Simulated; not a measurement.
# GaAs (F-43m): a volume series of phonon spectra

Which modes of GaAs drive its thermal expansion?

What experiment has found for this phase:
- volume expansion coefficient 16.2 1e-6/K, heat capacity C_P per formula unit 46.8 J/mol/K and bulk modulus 74.8 GPa near room temperature (given in “High-Throughput Prediction of Finite-Temperature Properties using the Quasi-Harmonic Approximation”, 2016, arXiv:1603.06924)

Calculated with an electronic-structure code; DFT LDA, scalar-relativistic, plane waves, PAW.

### 1. Set-up

Symmetry: F-43m, No. 216, cubic system. Conventional cell: a = 5.654 Å, b = 5.654 Å, c = 5.654 Å, α = 90.00°, β = 90.00°, γ = 90.00°. Nearest to Ga lie 4 As at 2.45 Å. Nearest to As lie 4 Ga at 2.45 Å. Farther neighbours are not listed.

### 2. A first coarse run

Before spending time, one coarse run tells the gap and the pressure of the starting cell.

File input.yaml:

```yaml
crystal:
  lattice:
    - [0.0, 2.82685, 2.82685]
    - [2.82685, 0.0, 2.82685]
    - [2.82685, 2.82685, 0.0]
  atoms:
    - { symbol: Ga, position: [0.0, 0.0, 0.0] }
    - { symbol: As, position: [0.25, 0.25, 0.25] }
kpoints:
  mp_grid: { grid: [6, 6, 6] }
hamiltonian:
  xc: lda
scf:
  occupations: { method: gaussian, width: 0.1 }
output:
  forces: true
  stress: true
  eigenvalues: true
```

Started as:

```
> dft run input.yaml --threads 4 --pin off --max-ram 16384MiB --backend cpu --events-out ev --progress --plain --runs-dir out
```

Numbers of over 12 decimals in the logs are rounded to 6 here.

Log:

```text
Engine: dft, x86_64-unknown-linux-gnu
Pseudopotentials: kind: paw
Pseudopotential: Ga, paw, valence charge 13, recommended cutoff 420 eV (normal), Ga.paw
Pseudopotential: As, paw, valence charge 15, recommended cutoff 420 eV (normal), As.paw
Functional definition: SPW92
  exchange = slater_x
  correlation = pw_c
Crystal: 2 atoms, lattice volume = 45.179 Å³
Basis set: ecut = 420 eV, 893 PW (Γ)
Bands: 18, of which v1, the nominal top of the filled ones, is band 14 counted from 1 (13 counted from 0)
Symmetry: 24 space group operations
Space group: F-43m (ITA 216), of the structure as read, at distance tolerance 3.6e-5 Å
k-points: 16 of 216 (time reversal used)
Non-local potential: Ga, projectors of the file, l = 0: 2, l = 1: 2, l = 2: 3, l = 3: 1
Non-local potential: As, projectors of the file, l = 0: 2, l = 1: 2, l = 2: 3, l = 3: 1
PAW form: soft (Blöchl's): semilocal exchange-correlation on the pseudo side does not see the compensation charge
PAW frozen core: Ga, regenerated for the run's functional, and the local potential with it (the file was generated under x = pbe(κ = 0.804, μ = 0.219515), c = pbe(β = 0.066725))
PAW frozen core: As, regenerated for the run's functional, and the local potential with it (the file was generated under x = pbe(κ = 0.804, μ = 0.219515), c = pbe(β = 0.066725))
PAW one-centre angular grid: Ga, 590 points (default); XC on 64 Gauss nodes
PAW one-centre angular grid: As, 590 points (default); XC on 64 Gauss nodes
Initial density: superposition of atomic densities (neutral atoms: chi_scale 0, normalization atom), corrected by the library's trained network
Initial wavefunctions: pseudopotential atomic-orbital guess
Functional: x = slater, c = lda
SCF iter   1: F=—  HF=-8481.265389 eV  |F-HF|=—  |Δ(HF+E_count)|=         —  Δρ=4.66e-3  dr2=6.02e-3  ethr=1.77e-3  ⟨swp⟩=5.2  Hψ=1342  notcnv=0
preconditioner: auto → none  [insulator: Δε(μ)=0.256 eV  Ē_g=15.464 eV  σ=0.100 eV  W_gap=0.92  n_scr=14 (ndim 8)  ℏωp=23.4 eV  f_vac=0.086  D(μ)=0.03/eV (n_scr^D=0)  ε∞_Penn≈3.3]
SCF iter   2: F=—  HF=-8481.262746 eV  |F-HF|=—  |Δ(HF+E_count)|=   2.64e-3  Δρ=2.35e-3  dr2=9.40e-4  ethr=2.15e-5  ⟨swp⟩=2.3  Hψ=630  notcnv=0
SCF iter   3: F=—  HF=-8481.262692 eV  |F-HF|=—  |Δ(HF+E_count)|=   5.43e-5  Δρ=6.31e-4  dr2=1.77e-4  ethr=3.36e-6  ⟨swp⟩=2.0  Hψ=426  notcnv=0
SCF iter   4: F=—  HF=-8481.262612 eV  |F-HF|=—  |Δ(HF+E_count)|=   8.03e-5  Δρ=2.31e-4  dr2=1.06e-5  ethr=6.33e-7  ⟨swp⟩=2.0  Hψ=430  notcnv=0
SCF iter   5: F=—  HF=-8481.262608 eV  |F-HF|=—  |Δ(HF+E_count)|=   3.55e-6  Δρ=1.51e-5  dr2=1.01e-7  ethr=3.77e-8  ⟨swp⟩=2.0  Hψ=368  notcnv=0
SCF iter   6: F=-8481.262608 eV  HF=-8481.262608 eV  |F-HF|=2.79e-9  |Δ(HF+E_count)|=   1.41e-8  Δρ=3.56e-6  dr2=3.04e-9  ethr=3.57e-10  ⟨swp⟩=4.8  Hψ=1157  notcnv=0
SCF 1 converged in 6 iterations: F = -8481.262608 eV  dr2 = 3.04e-9
  greatest PAW one-centre occupation: 0.999 electrons in one spin orbital (limit 2), on the As atom at site 1 (counted from 0), in its partial waves of l = 2
SCF converged after 6 iterations
Free energy (F): -8481.262608 eV
Harris-Foulkes:  -8481.262608 eV  (|F-HF|=2.79e-9)
Internal energy: -8481.262483 eV  (E = F + TS)
E sigma→0 (E₀):  -8481.262546 eV
Entropy (-TS):   -0.000125 eV (-0.062 meV/atom)
Fermi energy:    8.036150 eV
--- Per-component energies (eV) ---
  E_band       = -323.586383
  E_kinetic    = 220.254256
  E_local      = -3927.327370  (includes V_loc(G=0)·N_el)
  E_nonlocal   = -238.474475
  E_hartree    = 1973.998507
  E_xc         = -147.866394
  E_vxc        = -138.330442  (∫ρ·V_xc dr)
  E_paw        = -3666.922786  (= ΣΔE_a)
  E_vpaw       = -187.705530  (= ΣTr[D̂ρ^β])
  E_aug_tail   = -0.000146  (compensation charges beyond the density's cutoff)
  E_ewald      = -2698.727786
  E_core_change = 3.803710  (= ΣΔE_core)
  E_smearing   = -0.000125  (= −TS)
  E_closure    = 0.000000  (closes the sum)
  Σ components = -8481.262608   (vs F -8481.262608, Δ=0.00e0)
--- Forces (eV/Å), atoms counted from 1 ---
  atom   1  Ga     0.00000000     0.00000000     0.00000000
  atom   2  As    -0.00000000     0.00000000     0.00000000
  max |Σ_I F_I| component: 2.38e-16 eV/Å
--- Stress (GPa, compression-positive) ---
       -1.918356      -0.000000       0.000000
        0.000000      -1.918356       0.000000
       -0.000000       0.000000      -1.918356
  P = ⅓ Tr σ = -1.9184 GPa (-19.184 kbar)
--- Band table (eV; the first three rows and the last of 16) ---
  k-point 0: bands = [... 10 lower, -4.9044, 7.8797, 7.8797, 7.8797, 8.1597, 11.5588, 11.5588, 11.5588]
  k-point 1: bands = [... 10 lower, -4.5851, 5.0947, 7.4968, 7.4968, 9.3597, 12.1060, 12.1060, 12.4479]
  k-point 2: bands = [... 10 lower, -3.7606, 2.4399, 6.9495, 6.9495, 8.9393, 12.5264, 12.5265, 14.9652]
  k-point 15: bands = [... 10 lower, -2.3681, 1.1352, 4.5136, 4.6546, 11.0504, 11.2398, 14.8856, 15.1926]
```

Elapsed: 1.4 s, on 4 threads of AMD EPYC 9R14 (Zen 4), shared host; peak memory 0.34 GiB.

Reading the cycles: dr2 is the Hartree energy of the density residual (eV), the measure of convergence; HF is the Harris–Foulkes estimate of the energy, which meets the free energy F at convergence.

Numbers from this step:

```yaml
pressure: -1.918 GPa
volume_per_atom: 22.59 Å³
gap_on_the_k_mesh: 0.2800 eV
```

The start is under -1.9 GPa at this level and looks like an insulator or semiconductor on this mesh.

### 3. Relaxation

Phonons are second derivatives about a minimum, so cell and atoms are relaxed first, inside the symmetry of the start.

input.yaml, the sections that differ from step 2:

```yaml
kpoints:
  mp_grid: { grid: [12, 12, 12] }
scf:
  occupations: { method: gaussian, width: 0.01 }
relax:
  adjacent_minimum: "off"
  f_tol: 0.005
  max_steps: 80
  cell: { stress_tol: 0.05 }
# crystal, hamiltonian, output: as in step 2
```

Log:

```text
[...]
Crystal: 2 atoms, lattice volume = 45.179 Å³
Basis set: ecut = 420 eV, 893 PW (Γ)
Bands: 18, of which v1, the nominal top of the filled ones, is band 14 counted from 1 (13 counted from 0)
Symmetry: 24 space group operations
[...]
k-points: 72 of 1728 (time reversal used)
[...]
SCF iter   1: F=—  HF=-8481.293474 eV  |F-HF|=—  |Δ(HF+E_count)|=         —  Δρ=5.25e-3  dr2=8.39e-3  ethr=1.77e-3  ⟨swp⟩=6.0  Hψ=6090  notcnv=0
[...]
SCF iter   6: F=-8481.290361 eV  HF=-8481.290361 eV  |F-HF|=4.05e-9  |Δ(HF+E_count)|=  2.38e-10  Δρ=4.44e-6  dr2=4.46e-9  ethr=3.51e-10  ⟨swp⟩=2.9  Hψ=4822  notcnv=0
SCF 1 converged in 6 iterations: F = -8481.290361 eV  dr2 = 4.46e-9
[...]
relax step   1: F+E_penalty+E_count = -8481.29036125 eV  Δ(F+E_penalty+E_count) = +0.000e0 eV  max|allowed force component| = 1.214e-16 eV/Å  Δτ_max = 0.0000 Å  P = -1.877 GPa  Ω = 45.179 Å³  (6 SCF iters, dr2 threshold 1.00e-7 eV, accepted)
Crystal: 2 atoms, lattice volume = 44.191 Å³
Basis set: ecut = 420 eV, 869 PW (Γ)
[...]
iter 1 solved again at ethr=1.88e-6 eV; its pass at ethr=3.10e-3 eV (dr2=5.26e-4 eV) is discarded
[...]
SCF iter   5: F=-8481.297507 eV  HF=-8481.297507 eV  |F-HF|=5.91e-8  |Δ(HF+E_count)|=   1.04e-8  Δρ=9.59e-6  dr2=3.04e-8  ethr=7.14e-10  ⟨swp⟩=5.0  Hψ=5687  notcnv=0
SCF 2 converged in 5 iterations: F = -8481.297507 eV  dr2 = 3.04e-8
relax step   2: F+E_penalty+E_count = -8481.29750656 eV  Δ(F+E_penalty+E_count) = -7.145e-3 eV  max|allowed force component| = 3.527e-17 eV/Å  Δτ_max = 0.0000 Å  P = -0.351 GPa  Ω = 44.191 Å³  energy of the carried Pulay correction = +1.785e-4 eV  (5 SCF iters, dr2 threshold 2.00e-7 eV, accepted)
Crystal: 2 atoms, lattice volume = 43.970 Å³
[...]
SCF iter   4: F=-8481.297779 eV  HF=-8481.297779 eV  |F-HF|=8.62e-9  |Δ(HF+E_count)|=   1.52e-7  Δρ=8.36e-6  dr2=1.37e-8  ethr=7.14e-10  ⟨swp⟩=5.0  Hψ=5956  notcnv=0
SCF 3 converged in 4 iterations: F = -8481.297779 eV  dr2 = 1.37e-8
relax step   3: F+E_penalty+E_count = -8481.29777892 eV  Δ(F+E_penalty+E_count) = -2.724e-4 eV  max|allowed force component| = 5.157e-17 eV/Å  Δτ_max = 0.0000 Å  P = +0.018 GPa  Ω = 43.970 Å³  energy of the carried Pulay correction = +2.190e-4 eV  (4 SCF iters, dr2 threshold 2.00e-7 eV, accepted)
[...]
SCF iter   1: F=—  HF=-8481.297564 eV  |F-HF|=—  |Δ(HF+E_count)|=         —  Δρ=2.12e-5  dr2=6.87e-8  ethr=3.07e-7  ⟨swp⟩=2.9  Hψ=9167  notcnv=0
eigensolver tolerance schedule: the retry pair's looser diagonalisation over-reported the residual by 1248.12 of it (diagonalisation noise at 0.14 of the residual, at the tolerance the schedule requests for it); recorded, not acted on — ethr = c·dr2/N_el stays at c = 1.0e-1
[...]
SCF iter   2: F=—  HF=-8481.297563 eV  |F-HF|=—  |Δ(HF+E_count)|=   1.02e-6  Δρ=1.77e-5  dr2=6.53e-8  ethr=2.46e-10  ⟨swp⟩=2.1  Hψ=2346  notcnv=0
[...]
SCF iter   6: F=-8481.297563 eV  HF=-8481.297563 eV  |F-HF|=3.64e-12  |Δ(HF+E_count)|=  3.64e-12  Δρ=6.12e-8  dr2=5.76e-13  ethr=1.00e-12  ⟨swp⟩=5.0  Hψ=5501  notcnv=0
SCF 4 converged in 6 iterations: F = -8481.297563 eV  dr2 = 5.76e-13
relax step   4: F+E_penalty+E_count = -8481.29756294 eV  Δ(F+E_penalty+E_count) = +2.160e-4 eV  max|allowed force component| = 4.756e-17 eV/Å  Δτ_max = 0.0000 Å  P = +0.017 GPa  Ω = 43.970 Å³  stress off target by 1.73e-2 GPa  SCF on the basis re-selected at this cell (its energy is not comparable with the rows above)  (6 SCF iters)
basis re-selected at this cell: Δ(F+E_penalty+E_count) = +2.160e-4 eV, ΔP = -0.001 GPa vs the last step (what re-selecting the basis moved, of the pressure what is left beyond the Pulay correction that the steps carried, after the strain that the cell walked since its last selection, with what the two solves' SCF thresholds leave and, on support functions, any second-order correction that the steps lacked; it is no m [...]
SCF converged after 6 iterations
Free energy (F): -8481.297563 eV
[...]
Internal energy: -8481.297563 eV  (E = F + TS)
E sigma→0 (E₀):  -8481.297563 eV
Fermi energy:    8.486661 eV
[...]
--- Stress (GPa, compression-positive) ---
        0.017272       0.000000       0.000000
        0.000000       0.017272       0.000000
        0.000000       0.000000       0.017272
  P = ⅓ Tr σ = 0.0173 GPa (0.173 kbar)
--- Band table (eV; the first three rows and the last of 72) ---
  k-point 0: bands = [... 10 lower, -4.7379, 8.2423, 8.2423, 8.2423, 8.7308, 11.9378, 11.9378, 11.9378]
  k-point 1: bands = [... 10 lower, -4.6528, 6.9893, 8.1229, 8.1229, 9.5894, 12.0918, 12.1129, 12.1129]
  k-point 2: bands = [... 10 lower, -4.4053, 5.4536, 7.8440, 7.8440, 9.8389, 12.5023, 12.5023, 12.9032]
  k-point 71: bands = [... 10 lower, -2.0625, 1.4400, 4.5583, 4.7491, 12.8959, 12.9051, 13.6316, 14.2113]
--- Relaxed structure (3 steps of the walk, 3 accepted, 1 SCFs on fresh bases) ---
  F+E_penalty+E_count = -8481.29756294 eV   max|allowed force component| = 4.756e-17 eV/Å   (the final SCF, on the basis selected at the relaxed cell)
  cell:  # Å, volume = 43.9700 Å³
    - [0, 2.801402, 2.801402]
    - [2.801402, 0, 2.801402]
    - [2.801402, 2.801402, 0]
  atoms:
    - { symbol: Ga, position: [0, 0, 0] }
    - { symbol: As, position: [0.25, 0.25, 0.25] }
```

Wall time 3.3 s (4 threads); peak memory 0.48 GiB.

Relaxation path:

```tsv
step	energy less that of the first step (eV)	largest force component (eV/Å)	pressure (GPa)	volume (Å³)
1	0.0000	0.0000	-1.88	45.18
2	-0.0071	0.0000	-0.35	44.19
3	-0.0074	0.0000	0.02	43.97
4*	-0.0072	0.0000	0.02	43.97
```

Relaxation steps marked * repeat the geometry before them on a plane-wave basis chosen anew for their cell, so energy and pressure can jump there.

Forces are held to the 24 operations that the run works with; a distortion that breaks them can't arise in this run.

```tsv
conventional cell, symmetrised	before	after	change
a (Å)	5.654	5.603	-0.9 %
b (Å)	5.654	5.603	-0.9 %
c (Å)	5.654	5.603	-0.9 %
volume (Å³/atom)	22.59	21.98	-2.7 %
```

Final coordinates:

```xyz
2
Lattice="0.0000 2.8014 2.8014 2.8014 0.0000 2.8014 2.8014 2.8014 0.0000" Properties=species:S:1:pos:R:3 pbc="T T T"
Ga    0.0000    0.0000    0.0000
As    1.4007    1.4007    1.4007
```

Numbers from this step:

```
pressure          : 0.01727 GPa
gap on the k-mesh : 0.4886 eV
volume per atom   : 21.98 Å³
```

The relaxation ends with a pressure of 0.02 GPa.

### 4. Relaxing to small residual forces and stress

The thresholds are tightened for a last relaxation ahead of the phonons, and where mesh or smearing change with them the cell follows.

File input.yaml:

```yaml
crystal:
  lattice:
    - [0.0, 2.8014019413, 2.8014019413]
    - [2.8014019413, 0.0, 2.8014019413]
    - [2.8014019413, 2.8014019413, 0.0]
  atoms:
    - { symbol: Ga, position: [0.0, 0.0, 0.0] }
    - { symbol: As, position: [0.25, 0.25, 0.25] }
kpoints:
  mp_grid: { grid: [12, 12, 12] }
hamiltonian:
  xc: lda
scf:
  occupations: { method: fixed }
output:
  forces: true
  stress: true
  eigenvalues: true
  write_density: true
  write_potential: true
  elf: true
  volumetric_format: npy
relax:
  adjacent_minimum: "off"
  f_tol: 0.001
  max_steps: 60
  cell: { stress_tol: 0.01 }
```

Log:

```text
[...]
Crystal: 2 atoms, lattice volume = 43.970 Å³
Basis set: ecut = 420 eV, 869 PW (Γ)
Bands: 18, of which v1, the nominal top of the filled ones, is band 14 counted from 1 (13 counted from 0)
Symmetry: 24 space group operations
[...]
k-points: 72 of 1728 (time reversal used)
[...]
SCF iter   1: F=—  HF=-8481.300778 eV  |F-HF|=—  |Δ(HF+E_count)|=         —  Δρ=5.20e-3  dr2=7.71e-3  ethr=1.77e-3  ⟨swp⟩=4.7  Hψ=5470  notcnv=0  defer=121
[...]
SCF iter   6: F=-8481.297563 eV  HF=-8481.297563 eV  |F-HF|=4.69e-9  |Δ(HF+E_count)|=   8.32e-9  Δρ=4.50e-6  dr2=4.72e-9  ethr=3.08e-10  ⟨swp⟩=7.4  Hψ=9047  notcnv=0
SCF 1 converged in 6 iterations: F = -8481.297563 eV  dr2 = 4.72e-9
[...]
relax step   1: F+E_penalty+E_count = -8481.29756294 eV  Δ(F+E_penalty+E_count) = +0.000e0 eV  max|allowed force component| = 1.330e-16 eV/Å  Δτ_max = 0.0000 Å  P = +0.017 GPa  Ω = 43.970 Å³  (6 SCF iters, dr2 threshold 1.00e-7 eV, accepted)
Crystal: 2 atoms, lattice volume = 43.978 Å³
[...]
SCF iter   3: F=-8481.297562 eV  HF=-8481.297562 eV  |F-HF|=4.58e-10  |Δ(HF+E_count)|=  9.09e-11  Δρ=1.34e-6  dr2=5.63e-10  ethr=2.65e-12  ⟨swp⟩=6.1  Hψ=6561  notcnv=0
SCF 2 converged in 3 iterations: F = -8481.297562 eV  dr2 = 5.63e-10
relax step   2: F+E_penalty+E_count = -8481.29756191 eV  Δ(F+E_penalty+E_count) = +1.022e-6 eV  max|allowed force component| = 3.766e-17 eV/Å  Δτ_max = 0.0000 Å  P = +0.004 GPa  Ω = 43.978 Å³  energy of the carried Pulay correction = -1.553e-6 eV  (3 SCF iters, dr2 threshold 7.41e-10 eV, accepted)
[...]
SCF iter   6: F=-8481.297562 eV  HF=-8481.297562 eV  |F-HF|=1.82e-12  |Δ(HF+E_count)|=  1.82e-12  Δρ=2.77e-8  dr2=1.64e-13  ethr=1.00e-12  ⟨swp⟩=6.1  Hψ=6042  notcnv=0
SCF 3 converged in 6 iterations: F = -8481.297562 eV  dr2 = 1.64e-13
relax step   3: F+E_penalty+E_count = -8481.29756191 eV  Δ(F+E_penalty+E_count) = -3.565e-10 eV  max|allowed force component| = 4.698e-17 eV/Å  Δτ_max = 0.0000 Å  P = +0.004 GPa  Ω = 43.978 Å³  stress off target by 3.57e-3 GPa  SCF on the basis re-selected at this cell (its energy is not comparable with the rows above)  (6 SCF iters)
basis re-selected at this cell: Δ(F+E_penalty+E_count) = -3.565e-10 eV, ΔP = +0.000 GPa vs the last step (what re-selecting the basis moved, of the pressure what is left beyond the Pulay correction that the steps carried, after the strain that the cell walked since its last selection, with what the two solves' SCF thresholds leave and, on support functions, any second-order correction that the steps lacked; it is no  [...]
SCF converged after 6 iterations
Free energy (F): -8481.297562 eV
[...]
Internal energy: -8481.297562 eV  (E = F + TS)
E sigma→0 (E₀):  -8481.297562 eV
Fermi energy:    8.239670 eV
[...]
--- Stress (GPa, compression-positive) ---
        0.003572       0.000000       0.000000
        0.000000       0.003572       0.000000
        0.000000       0.000000       0.003572
  P = ⅓ Tr σ = 0.0036 GPa (0.036 kbar)
--- Band table (eV; the first three rows and the last of 72) ---
  k-point 0: bands = [... 10 lower, -4.7391, 8.2397, 8.2397, 8.2397, 8.7269, 11.9351, 11.9351, 11.9351]
  k-point 1: bands = [... 10 lower, -4.6541, 6.9865, 8.1204, 8.1204, 9.5858, 12.0890, 12.1103, 12.1103]
  k-point 2: bands = [... 10 lower, -4.4066, 5.4511, 7.8415, 7.8415, 9.8356, 12.4995, 12.4995, 12.9000]
  k-point 71: bands = [... 10 lower, -2.0646, 1.4382, 4.5567, 4.7474, 12.8932, 12.9016, 13.6284, 14.2086]
--- Relaxed structure (2 steps of the walk, 2 accepted, 1 SCFs on fresh bases) ---
[...]
cell:  # Å, volume = 43.9781 Å³
    - [0, 2.801575, 2.801575]
    - [2.801575, 0, 2.801575]
    - [2.801575, 2.801575, 0]
  atoms:
    - { symbol: Ga, position: [0, 0, 0] }
    - { symbol: As, position: [0.250000, 0.250000, 0.250000] }
```

Wall time 2.5 s (4 threads); peak memory 0.48 GiB; 8.9 s of CPU time.

Little changed from the start: no atom moved by 0.005 Å and no cell edge by 0.1 %.

This step gave:

| Item | Value |
| --- | --- |
| pressure | 0.003572 GPa |
| gap on the k-mesh | 0.4872 eV |
| volume per atom | 21.99 Å³ |

Electrostatic potential energy in the ac plane of a cell with a along [110], b along [-110] and c along [001] of the cube at fractional y = 0.000, with atoms of Ga and As within 0.2 Å of it. With pseudopotentials it is smooth inside the atoms' cores, unlike the true potential.

Values in eV, 8 rows by 16 columns, each cell a mean:
```
-14  -8   3   0  -1   3  -3 -14 -14  -8   3   0  -1   3  -3 -14
  4   6  -5   5   9  -6   4   5   4   6  -5   5   9  -6   4   5
 11   9  -3   0   3  -6   7  11  11   9  -3   0   3  -6   7  11
 12  12   9   4   3   8  11  12  12  12   9   4   3   8  11  12
 12  12  12  12  11  12  12  12  12  12  12  12  11  12  12  12
 11  11  12  12  12  12  12  11  11  11  12  12  12  12  12  11
 -1   5  10  12  12  11   7   0  -1   5  10  12  12  11   7   0
-14 -11   6  11  11   9  -5 -14 -14 -11   6  11  11   9  -5 -14
```
Columns run along a (7.9 Å; values clipped at the 3rd and 97th percentile), rows up along c (5.6 Å), edges of the conventional cell, whose origin can differ from the input's. Atoms in or near the plane, at fractional coordinates: Ga at (0.50, 0.00), Ga at (0.00, 0.00), As at (0.75, 0.75), As at (0.25, 0.75).

ELF in the ac plane of a cell with a along [110], b along [-110] and c along [001] of the cube at fractional y = 0.000, with atoms of Ga and As within 0.2 Å of it. It is the smooth field of the valence electrons, not physical close to the nuclei.

Ten even steps from '_' (0.02) to '@' (0.73), each cell a mean:
```
__..==##@@%%%%%%++::____..==##@@%%%%%%++::__
::--**@@@@%%%%@@%%==::::--**@@@@%%%%@@%%==::
--++@@@@**==++%%@@##==--++@@@@**==++%%@@##==
--**%%%%==::--##@@##==--**%%%%==::--##@@##==
..==##%%**--==##%%++::..==##%%**--==##%%++::
__::++##%%##%%%%**--____::++##%%##%%%%**--__
____::++##%%%%**==..______::++##%%%%**==..__
______::==++++--..__________::==++++--..____
________......________________......________
____________________________________________
::....____________..::::....____________..::
----::..________..--------::..________..----
------::______..::----------::______..::----
..::----::..::::----....::----::..::::----..
....--==++++++++--::__....--==++++++++--::__
```
Columns run along a (7.9 Å), rows up along c (5.6 Å), edges of the conventional cell, whose origin can differ from the input's. Atoms in or near the plane, at fractional coordinates: Ga at (0.50, 0.00), Ga at (0.00, 0.00), As at (0.75, 0.75), As at (0.25, 0.75).

Valence density in the ac plane of a cell with a along [110], b along [-110] and c along [001] of the cube at fractional y = 0.000, with atoms of Ga and As within 0.2 Å of it. It is the smooth field of the valence electrons, not physical close to the nuclei.

Values in e/Å³, 8 rows by 16 columns, each cell a mean:
```
10  1  0  1  1  0  1  6 10  1  0  1  1  0  1  6
 0  0  1 10 15  2  0  0  0  0  1 10 15  2  0  0
 0  0  1  6 10  1  0  0  0  0  1  6 10  1  0  0
 0  0  0  0  0  0  0  0  0  0  0  0  0  0  0  0
 0  0  0  0  0  0  0  0  0  0  0  0  0  0  0  0
 0  0  0  0  0  0  0  0  0  0  0  0  0  0  0  0
 0  0  0  0  0  0  0  0  0  0  0  0  0  0  0  0
18  1  0  0  0  0  1 10 18  1  0  0  0  0  1 10
```
Columns run along a (7.9 Å), rows up along c (5.6 Å), edges of the conventional cell, whose origin can differ from the input's. Atoms in or near the plane, at fractional coordinates: Ga at (0.50, 0.00), Ga at (0.00, 0.00), As at (0.75, 0.75), As at (0.25, 0.75).

The residual pressure is 0.0036 GPa, small enough for phonons.

(Part 1 of 4 ends here.)

[Logs are printed without paths, hosts, clocks, repeated set-up lines and the standing remarks that a program may print on its own settings, such as how far it seeks lower states.]

[Hosts, paths, dates, database ids (printed as entryN), source tags and the programs' standing remarks are cut or masked in the printed files.]

[A step with changed settings may run another functional than the one named; its input shows which.]

[Of the runs on displaced cells, only some may be shown.]
